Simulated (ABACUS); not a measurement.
# NaHF2 (R-3m) in ABACUS: reference runs

How does NaHF2 come out in PBE? The cell is run as given and disturbed.

All numbers are computed with ABACUS 3.10.1; they aren't measurements. Logs are shortened: lines on timing, memory, paths and dates and some standing lists are left out, and cuts for length are marked.

## Step 1: The structure

The structure is trigonal, space group R-3m (No. 166). The conventional cell has a = 3.474 Å, b = 3.474 Å, c = 13.750 Å, α = 90.00°, β = 90.00°, γ = 120.00°. Na (site symmetry -3m) is surrounded by 6 F at 2.32 Å. Around F (site symmetry 3m) lie 1 H at 1.13 Å. Around H (site symmetry -3m) lie 2 F at 1.13 Å.

## Step 2: Single point, PBE

Input file INPUT:

```
INPUT_PARAMETERS
suffix              NaHF2
calculation         scf
basis_type          pw
pseudo_dir          ./
symmetry            1
dft_functional      pbe
ecutwfc             89
pseudo_rcut         10
nspin               1
nbands              16
ks_solver           dav
smearing_method     fd
smearing_sigma      0.00367493
scf_thr             1e-08
scf_nmax            100
mixing_type         broyden
mixing_beta         0.7
cal_force           1
cal_stress          1
kpar                4
```

Input file STRU:

```
ATOMIC_SPECIES
Na 22.9898 Na.upf
F 18.9984 F.upf
H 1.0080 H.upf

LATTICE_CONSTANT
1.8897261246

LATTICE_VECTORS
1.7370000000 1.0028574176 4.5833333333
-1.7370000000 1.0028574176 4.5833333333
0.0000000000 -2.0057148352 4.5833333333

ATOMIC_POSITIONS
Direct

Na
0.0
1
0.0000000000 0.0000000000 0.0000000000 1 1 1

F
0.0
2
0.5824000000 0.5824000000 0.5824000000 1 1 1
0.4176000000 0.4176000000 0.4176000000 1 1 1

H
0.0
1
0.5000000000 0.5000000000 0.5000000000 1 1 1
```

Input file KPT:

```
K_POINTS
0
Gamma
9 9 9 0 0 0
```

Potentials or basis: PseudoDojo NC SR 0.4.1 PBE standard, plane waves.

Run with:

```
$ OMP_NUM_THREADS=1 mpirun -np 4 abacus > log
```

running log:

```text
ABACUS v3.10.1

               Atomic-orbital Based Ab-initio Computation at UStc

 ------------------------------------------------------------------------------------

 READING GENERAL INFORMATION
                           global_out_dir = OUT.NaHF2/
                           global_in_card = INPUT
                               pseudo_dir = ./
                              orbital_dir =
                                    DSIZE = 4
                                    GSIZE = 1

 READING UNITCELL INFORMATION
                                    ntype = 3
                  lattice constant (Bohr) = 1.88973
              lattice constant (Angstrom) = 1

 READING ATOM TYPE 1
                               atom label = Na
                      L=0, number of zeta = 1
                      L=1, number of zeta = 1
                      L=2, number of zeta = 1
             number of atom for this type = 1

 READING ATOM TYPE 2
                               atom label = F
                      L=0, number of zeta = 1
                      L=1, number of zeta = 1
                      L=2, number of zeta = 1
             number of atom for this type = 2

 READING ATOM TYPE 3
                               atom label = H
                      L=0, number of zeta = 1
                      L=1, number of zeta = 1
                      L=2, number of zeta = 1
             number of atom for this type = 1

                        TOTAL ATOM NUMBER = 4
DIRECT COORDINATES
    atom                   x                   y                   z     mag                  vx                  vy                  vz
taud_Na1            0.0000000000        0.0000000000        0.0000000000  0.0000        0.0000000000        0.0000000000        0.0000000000
taud_F1            0.5824000000        0.5824000000        0.5824000000  0.0000        0.0000000000        0.0000000000        0.0000000000
taud_F2            0.4176000000        0.4176000000        0.4176000000  0.0000        0.0000000000        0.0000000000        0.0000000000
taud_H1            0.5000000000        0.5000000000        0.5000000000  0.0000        0.0000000000        0.0000000000        0.0000000000

                          Volume (Bohr^3) = 323.272
                             Volume (A^3) = 47.9039

 Lattice vectors: (Cartesian coordinate: in unit of a_0)
               +1.737            +1.00286            +4.58333
               -1.737            +1.00286            +4.58333
                   +0            -2.00571            +4.58333
 Reciprocal vectors: (Cartesian coordinate: in unit of 2 pi/a_0)
            +0.287853           +0.166192          +0.0727273
            -0.287853           +0.166192          +0.0727273
                   +0           -0.332384          +0.0727273
 The esolver type has been set to : ksdft_pw

                PAO radial cut off (Bohr) = 10

 Read in pseudopotential file is Na.upf
                     pseudopotential type = NC
          exchange-correlation functional = PBE
[... 229 lines left out ...]
       max mesh points in Pseudopotential = 1001
     dq(describe PAO in reciprocal space) = 0.01
                                    max q = 1136

 number of pseudo atomic orbitals for Na is 3
WARNING: norm of atomic wavefunction # 3 of atomic type Na is 0.996862, renormalized

 number of pseudo atomic orbitals for F is 2

 number of pseudo atomic orbitals for H is 1
WARNING: norm of atomic wavefunction # 1 of atomic type H is 0.999995, renormalized

 -------------------------------------------
 SELF-CONSISTENT
 -------------------------------------------
                                 init_chg = atomic

 PW ALGORITHM --------------- ION=   1  ELEC=   1--------------------------------

 Density error is 0.30246232418
                          Error Threshold = 0.01
----------------------------------------------------------
     Energy           Rydberg                 eV
----------------------------------------------------------
 E_KohnSham     -191.4304475740      -2604.5448576965
 E_Harris       -186.9119185027      -2543.0671157478
 E_Fermi        0.0491956143         0.6693406710
----------------------------------------------------------
[... 75 lines left out ...]
 Density error is 4.42591695125e-10
                          Error Threshold = 4.38816942129e-11
----------------------------------------------------------
     Energy           Rydberg                 eV
----------------------------------------------------------
 E_KohnSham     -191.5376688851      -2606.0036784746
 E_KS(sigma->0) -191.5376688851      -2606.0036784746
 E_Harris       -191.5377593375      -2606.0049091424
 E_band         -25.0601951204       -340.9614466287
 E_one_elec     -127.0890033993      -1729.1345993723
 E_Hartree      72.9096116729        991.9861577182
 E_xc           -36.7811741636       -500.4335477553
 E_Ewald        -100.5771029950      -1368.4216890653
 E_entropy(-TS) 0.0000000000         0.0000000000
 E_descf        0.0000000000         0.0000000000
 E_exx          0.0000000000         0.0000000000
 E_Fermi        0.0775391786         1.0549746466
----------------------------------------------------------

 charge density convergence is achieved
 final etot is -2606.0036785 eV
 EFERMI = 1.0549746466 eV

 STATE ENERGY(eV) AND OCCUPATIONS    NSPIN == 1
 1/22 kpoint (Cartesian) = 0.0000 0.0000 0.0000 (4533 pws)
       1       -48.3169     0.00274348
       2       -22.2181     0.00274348
       3       -21.1347     0.00274348
       4       -20.2272     0.00274348
       5       -20.2272     0.00274348
       6       -19.9999     0.00274348
[... 8 lines left out ...]
      15        12.7263        0.00000
      16        15.9437        0.00000
[... 76 lines left out ...]
       3       -21.1134      0.0164609
       4       -20.2293      0.0164609
       5       -20.2190      0.0164609
       6       -20.0259      0.0164609
[... 8 lines left out ...]
      15        13.2051        0.00000
      16        15.7984        0.00000

[... levels at 16 further k points ...]

------------------------------------------------------------------------------------------
 TOTAL-FORCE (eV/Angstrom)
------------------------------------------------------------------------------------------
                       Na1         0.0000000000         0.0000000000         0.0000000000
                        F1         0.0000000000         0.0000000000         0.2118589493
                        F2         0.0000000000         0.0000000000        -0.2118589493
                        H1         0.0000000000         0.0000000000         0.0000000000
------------------------------------------------------------------------------------------

----------------------------------------------------------------
 TOTAL-STRESS (KBAR)
----------------------------------------------------------------
        11.3463875035        -0.0000000000         0.0000000000
         0.0000000000        11.3463875031        -0.0000000000
         0.0000000000         0.0000000000        28.8813379097
----------------------------------------------------------------
 TOTAL-PRESSURE: 17.191371 KBAR

 --------------------------------------------
 !FINAL_ETOT_IS -2606.0036784745707337 eV
 --------------------------------------------
```

Wall time 47 s (4 MPI ranks of Intel Xeon 6975P-C (Granite Rapids), shared host); peak memory 0.56 GiB.

What came out:

| Property | Result |
| --- | --- |
| Free energy | -2606.0037 eV |
| Pressure | 1.7 GPa |
| Largest force | 0.212 eV/Å |
| Band gap on the k mesh | 6.99 eV, indirect (least direct gap 7.18 eV) |

Forces on the atoms (eV/Å):
```
Na   0.000  0.000  0.000
F    0.000  0.000  0.212
F    0.000  0.000 -0.212
H    0.000  0.000  0.000
```

Caveat: an odd mesh through Γ misses points on the zone boundary, where band edges often lie.

## Step 3: Single point, PBE (atoms moved at random, drawn with an rms of 0.05 Å)

INPUT is that of step 2.

Input file STRU:

```
ATOMIC_SPECIES
Na 22.9898 Na.upf
F 18.9984 F.upf
H 1.0080 H.upf

LATTICE_CONSTANT
1.8897261246

LATTICE_VECTORS
1.7370000000 1.0028574176 4.5833333333
-1.7370000000 1.0028574176 4.5833333333
0.0000000000 -2.0057148352 4.5833333333

ATOMIC_POSITIONS
Direct

Na
0.0
1
-0.0209430000 0.0186570000 0.0029420000 1 1 1

F
0.0
2
0.5864730000 0.5732720000 0.5882470000 1 1 1
0.4079540000 0.4264900000 0.4228120000 1 1 1

H
0.0
1
0.4984480000 0.5000430000 0.5056540000 1 1 1
```

KPT is that of step 2.

Potentials or basis: PseudoDojo NC SR 0.4.1 PBE standard, plane waves.

Run with:

```
$ OMP_NUM_THREADS=1 mpirun -np 4 abacus > log
```

It took 2.9 min on 4 MPI ranks of Intel Xeon 6975P-C (Granite Rapids), shared host; peak memory 0.92 GiB.

Results (log left out):

```
Free energy            : -2605.9904 eV
Pressure               : 2.3 GPa
Largest force          : 0.496 eV/Å
Band gap on the k mesh : 6.98 eV, indirect (least direct gap 7.17 eV)
```

Forces in eV/Å, atoms in the order of the input:
```
Na   0.180 -0.031  0.063
F   -0.120  0.032  0.481
F   -0.042  0.003 -0.440
H   -0.019 -0.005 -0.104
```

Stress tensor (GPa, compression positive):
```
 1.15 -0.20  0.45
-0.20  1.05 -0.13
 0.45 -0.13  4.56
```

Levels at points of the mesh, in eV from the valence-band top:
```csv
k point,band 10,band 11,band 12,band 13,band 14
"(0.00, 0.00, 0.00)",-0.22,-0.21,-0.19,6.98,13.28
```

Caveat: an odd mesh through Γ misses points on the zone boundary, where band edges often lie.
